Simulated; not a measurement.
Relaxed bulk Zr2Au, space group I4/mmm (No. 139):

```yaml
crystal:
  lattice:
    - [-1.65427, 1.65427, 5.84244]
    - [1.65427, -1.65427, 5.84244]
    - [1.65427, 1.65427, -5.84244]
  atoms:
    - { symbol: Zr, position: [0.33959, 0.33959, 0.00000] }
    - { symbol: Zr, position: [0.66041, 0.66041, 0.00000] }
    - { symbol: Au, position: [0.00000, 0.00000, 0.00000] }
```

Miller indices refer to the conventional cell of I4/mmm (No. 139), a = 3.309 Å, b = 3.309 Å, c = 11.685 Å, α = 90.00°, β = 90.00°, γ = 90.00°.

Consider the (001) slab of 6 planes, 9.6 Å thick with 15 Å of vacuum as cut; outer planes Zr (top) and Zr (bottom), all atoms relaxed.

Theory: DFT PBE, scalar-relativistic, plane waves, PAW. Settings: cutoff 420 eV, Γ-centred mesh 10×10×1 on the computed 6-atom cell, Gaussian smearing of 0.10 eV; no spin polarisation. The cell repeats along c with a dipole correction in the vacuum.

(1) Predict the surface energy (mean of both faces).

(2) Estimate the work function.

(3) The top two planes lie 1.874 Å apart in the bulk. How does relaxation change this?

Slabs this thin can still miss converged surface energies by a few hundredths of a J/m² and work functions by about a tenth of an eV. Other terminations of this plane can be more stable.

Spin-orbit coupling is left out, which matters for the bands of heavy elements.

Results:

(1) 2.27 J/m².

(2) 3.94 eV.

(3) The spacing becomes 1.839 Å (-1.9 %).

γ = (E_slab − N·E_bulk)/2A = 3.103 eV / (2 × 10.95 Å²) = 141.7 meV/Å² = 2.27 J/m², with N = 6 atoms.

The cut runs between two adjacent Zr planes, so it severs Zr–Zr bonds and leaves each outer Zr layer backed by Au. The cost, 2.27 J/m², probably reflects the loss of cohesive Zr d bonding on an open, square-net face, where surface atoms lose more neighbours than on a close-packed one. Because the slab is stoichiometric and its two faces are equivalent, this value belongs to a single termination and needs no choice of chemical potentials.

The work function of 3.94 eV lies close to that of elemental zirconium and far below that of gold, as expected for a Zr-covered surface. Electron transfer from Zr to the more electronegative Au beneath it should leave the outer layer slightly positive, a dipole that favours easy emission. The 1.9 % contraction fits the usual response of a metal surface, in which undercoordinated atoms strengthen their remaining back bonds, here to Au. Since zirconium binds oxygen strongly, the work function of the clean face shouldn't be carried over to an air-exposed sample.

Wall times, where recorded: PBE single point (2 runs, 3 to 6 atoms), 5 to 14 s each; PBE relaxation (6 atoms), 53 s; PBE cell relaxation (3 atoms), 95 s. They ran on 2 threads of Arm Neoverse V2. Launch command: `dft run input.yaml --threads 2 --pin off --max-ram 5632MiB --backend cpu --events-out ev --progress --plain --runs-dir out`. Each time covers all that its run computed. The hosts were shared, so the times are rough. The program was a development build.
